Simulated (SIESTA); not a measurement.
CuO:

```
Cu O
1.0
     1.99097   -2.15355    0.00000
     1.99097    2.15355    0.00000
     0.00000    0.00000    5.15593
Cu O
2 2
Direct
  0.50000 0.00000 0.00000
  0.00000 0.50000 0.50000
  0.50000 0.50000 0.25000
  0.50000 0.50000 0.75000
```

Measurements of this composition are mostly on another form, of space group No. 15.

Base run:

```yaml
Program: SIESTA 5.4.2
Functional: PBEsol
Potentials_or_basis: PseudoDojo 0.4 standard (PBEsol files)
Basis: DZP (energy shift 0.003 Ry; two zetas on semicore shells)
Grid_cutoff: 800 Ry
Energy_shift: 0.003 Ry
k_mesh: 9 × 9 × 5
Occupations: fermi-dirac, width 0.05 eV
Spin: no spin polarisation
```

Its results: band gap on the k mesh none (metal or under the smearing width); pressure -4.7 GPa.

Problem. The run is repeated on the same cell with these changes: functional from PBEsol to PBE; potentials or basis from PseudoDojo 0.4 standard (PBEsol files) to PseudoDojo 0.4 standard (PBE files). What comes out?

Solution. Band gap on the k mesh none (metal or under the smearing width); pressure 2.9 GPa.

Caveats: short orbitals over semicore shells can move pressures by several GPa; the basis of atomic orbitals isn't converged, which shifts pressures, moduli and gaps; the run has no spin polarisation; semilocal functionals often make such compounds metallic where correlation or magnetic order opens a gap, which also shifts bond lengths.

Wall times with 4 atoms in the input: PBEsol band structure, 43 s on one thread of Arm Neoverse V2; PBE single point, 54 s on one thread of Arm Neoverse V1. Launch command: `siesta CuO.fdf > CuO.out 2>&1`. This isn't a like-for-like benchmark. The hosts were shared, so the times are rough.
